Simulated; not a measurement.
COS on a (100) slab of W (Im-3m (No. 229)), 5 planes, outer planes W (top) and W (bottom), 1 a cell of 39.9 Å², relaxed and still whole (its atoms last):

```
CELL_PARAMETERS angstrom
6.31875 0.00000 0.00000
0.00000 6.31875 0.00000
0.00000 0.00000 27.16765
ATOMIC_POSITIONS crystal
W 0.25000 0.75000 0.29447
W 0.25000 0.25000 0.29447
W 0.75000 0.75000 0.29447
W 0.75000 0.25000 0.29447
W 0.50000 0.50000 0.35261
W 0.50000 0.00000 0.35261
W 0.00000 0.50000 0.35261
W 0.00000 0.00000 0.35261
W 0.75237 0.24763 0.41037
W 0.75237 0.75237 0.41037
W 0.24763 0.24763 0.41037
W 0.24763 0.75237 0.41037
W 0.00000 0.00000 0.47410
W 0.00000 0.50000 0.46991
W 0.50000 0.00000 0.46991
W 0.50000 0.50000 0.46706
W 0.26758 0.73242 0.52338
W 0.26758 0.26758 0.52338
W 0.73242 0.73242 0.52338
W 0.73242 0.26758 0.52338
O 0.00000 0.00000 0.63654
C 0.00000 0.00000 0.67955
S 0.00000 0.00000 0.73723
```

Computed with DFT PBE+D3(BJ), scalar-relativistic, plane waves, PAW. Cutoff 420 eV; k points 3×3×1 on the computed 23-atom cell (Γ-centred); Gaussian smearing, width 0.10 eV; no spin polarisation. The cell repeats along c with a dipole correction in the vacuum.

It binds with 0.17 eV a molecule against the clean slab and the free molecule (no zero-point or thermal terms); its shortest contact is O–W 3.90 Å. Take first-order desorption with no barrier to adsorption, no reaction on the face and an assumed prefactor of 10^13 s⁻¹.

(1) How long does a molecule stay at 300 K?

(2) Where does its peak lie in a desorption experiment heated at 5 K/s?

(3) Another start (flat) ends as CO + S with E_ads = -7.38 eV (negative is bound). What does this add?

Spin polarisation was left out, and a magnetic state may lie lower.

## Answers

(1) τ = ν⁻¹·exp(E/k_BT) with k_BT = 0.0259 eV: E/k_BT = 6.6, so τ ≈ 7×10^-11 s. At about one hit a site a second (10⁻⁶ mbar) the coverage is near τ × 1 s⁻¹, so a layer needs more than atmospheric pressure.

(2) The peak obeys E/(k_B·T_p²) = (ν/β)·exp(−E/k_BT_p). Solving gives T_p ≈ 68 K (E/k_BT_p = 29.2). An error of 0.1 eV in E moves it by about 40 K, and larger molecules have larger prefactors, which lowers it.

(3) The reacted state lies 7.21 eV below the whole molecule, and a relaxation reached it with no barrier from that start. The whole molecule may then be a precursor, and τ and T_p above hold only if it doesn't react first.

Wall times, where recorded: PBE+D3(BJ) cell relaxation, 1.4 s; PBE+D3(BJ) single point (3 runs, 3 to 23 atoms), 7.7 to 54 s each; PBE+D3(BJ) relaxation (4 runs, 3 to 23 atoms), 15 s to 32 min each. They ran on 4 threads of various Arm Neoverse and Intel Xeon processors. Launch command of the longest: `dft run input.yaml --threads 4 --pin off --max-ram 10240MiB --backend cpu --events-out ev --progress --plain --runs-dir out`. Each time covers all that its run computed. The hosts were shared, so the times are rough. The program was a development build.
